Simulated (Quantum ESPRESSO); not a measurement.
Set up this calculation in Quantum ESPRESSO 7.5, as the native input.

```yaml
Task: single point
Functional: PBE
Potentials_or_basis: SSSP 1.3 efficiency PBE
Cutoff: 816 eV
Density_cutoff: 5987 eV
k_mesh: 8 × 8 × 8
Occupations: fermi-dirac, width 0.05 eV
Spin: no spin polarisation
Mixing_beta: 0.5
Most_SCF_iterations: 120
SCF_threshold: 4e-10 Ry
```

The system is HfPt.

```xyz
2
Lattice="3.2300 0.0000 0.0000 0.0000 3.2300 0.0000 0.0000 0.0000 3.2300" Properties=species:S:1:pos:R:3 pbc="T T T"
Hf    3.2093    3.2296    3.0814
Pt    1.6357    1.6154    1.7636
```

One way to write it, as run:

pw.in

```
&CONTROL
  calculation = 'scf'
  prefix = 'pwscf'
  outdir = './tmp'
  pseudo_dir = './pseudo'
  tprnfor = .true.
  tstress = .true.
  disk_io = 'nowf'
/
&SYSTEM
  ibrav = 0
  nat = 2
  ntyp = 2
  ecutwfc = 60
  ecutrho = 440
  nbnd = 21
  occupations = 'smearing'
  smearing = 'fd'
  degauss = 0.00367493
/
&ELECTRONS
  conv_thr = 4d-10
  electron_maxstep = 120
  mixing_beta = 0.5
/
ATOMIC_SPECIES
Hf   178.4900 Hf-sp.oncvpsp.upf
Pt   195.0840 pt_pbe_v1.4.uspp.F.UPF
CELL_PARAMETERS angstrom
   3.2300000000    0.0000000000    0.0000000000
   0.0000000000    3.2300000000    0.0000000000
   0.0000000000    0.0000000000    3.2300000000
ATOMIC_POSITIONS crystal
Hf     0.9935848300    0.9998828800    0.9540057500
Pt     0.5064151700    0.5001171200    0.5459942500
K_POINTS automatic
8 8 8 0 0 0
```

Potentials or basis: SSSP 1.3 efficiency PBE.

The run is started by

```sh
$ OMP_NUM_THREADS=1 pw.x -in pw.in > pw.out
```

Results of the run:

```yaml
Pressure: 27.6 GPa
Largest_force: 1.880 eV/Å
Band_gap_on_the_k_mesh: none (metal or under the smearing width)
```

Caveat: so large a pressure means that the cell lies far from this level's equilibrium, or that cutoff or potentials fall short; forces of over 1 eV/Å show positions far from the minimum, so gaps and moduli don't describe the material at rest.

It took 110 s on 1 thread of Intel(R) Xeon(R) Platinum 8488C (Sapphire Rapids), on a shared host, peak memory 0.33 GiB.
